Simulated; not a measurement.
## Relaxation of ScPt

Theory: DFT r2SCAN, scalar-relativistic, plane waves, PAW. Settings: 500 eV cutoff, 12×12×12 k-mesh, Gaussian smearing of 0.10 eV, no spin polarisation.

What was changed: biaxial strain in the a-b plane, c and atoms relaxed: -3.0 %.

Spin–orbit coupling is left out, which can shift energies with elements as heavy as these.

Input:

```yaml
crystal:
  lattice:
    - [3.1858551557, 0.0, 0.0]
    - [0.0, 3.1858551557, 0.0]
    - [0.0, 0.0, 3.3435057201]
  atoms:
    - { symbol: Sc, position: [0.5, 0.5, 0.5] }
    - { symbol: Pt, position: [0.0, 0.0, 0.0] }
basis:
  ecutwfc: 500
kpoints:
  mp_grid: { grid: [12, 12, 12] }
hamiltonian:
  xc: r2scan
scf:
  occupations: { method: gaussian, width: 0.1 }
output:
  forces: true
  stress: true
  eigenvalues: true
relax:
  adjacent_minimum: "off"
  f_tol: 0.008
  max_steps: 40
  cell: { stress_tol: 0.05, fix: [a, b, gamma] }
```

F is the free energy. Steps run on the plane waves of an earlier cell, but the last one, and at times one on the way, on a freshly chosen basis, so a repeated geometry can differ a little in energy. The held parts of the cell keep their stress, so P needn't end at zero.

Steps:

```tsv
step	F − F(1) (eV)	largest force component (eV/Å)	V (Å³/atom)	P (GPa)
1	0.0000	0.000	16.968	7.12
2	0.0006	0.000	17.814	-1.07
3	-0.0110	0.000	17.442	2.28
4	-0.0114	0.000	17.377	2.89
5	-0.0114	0.000	17.359	3.06
6	-0.0120	0.000	17.359	3.07
```

Relaxed structure:

```
CELL_PARAMETERS angstrom
3.18586 0.00000 0.00000
0.00000 3.18586 0.00000
0.00000 0.00000 3.42060
ATOMIC_POSITIONS crystal
Sc 0.50000 0.50000 0.50000
Pt 0.00000 0.00000 0.00000
```

It takes space group P4/mmm (No. 123, tetragonal). Conventional cell: a = 3.186 Å, b = 3.186 Å, c = 3.421 Å, α = 90.00°, β = 90.00°, γ = 90.00°. Around Sc (site symmetry 4/mmm) lie 8 Pt at 2.83 Å and 4 Sc at 3.19 Å. Pt (site symmetry 4/mmm) is surrounded by 8 Sc at 2.83 Å and 4 Pt at 3.19 Å.

The run converged. The run took of the order of 40 core-seconds.